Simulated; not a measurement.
Mn3Si:

```xyz
4
Lattice="0.0000 2.8610 2.8610 2.8610 0.0000 2.8610 2.8610 2.8610 0.0000" Properties=species:S:1:pos:R:3 pbc="T T T"
Mn    4.2915    4.2915    4.2915
Mn    1.4305    1.4305    1.4305
Mn    2.8610    2.8610    2.8610
Si    0.0000    0.0000    0.0000
```

Program: an electronic-structure code. Alike in all runs: task single point; level r2SCAN; potentials or basis all-electron LAPW, scalar-relativistic; cell as given; k mesh 6 × 6 × 6; cutoff (eV) 282; smearing fermi-dirac 0.05 eV; basis error allowed 0.002 eV/atom. Hardware: 4 threads of Arm Neoverse V2, on a shared host.

Problem. Order these runs on this cell by their wall time, lowest first.
A. spin off
B. spin collinear, ferromagnetic start
C. spin collinear, ferrimagnetic start

Solution. A (5.4 s), C (77 s), B (230 s).

Caveats: the k mesh is thin for a metal, which can move the energy by tens of meV per atom; the starting moments weren't kept (some runs).
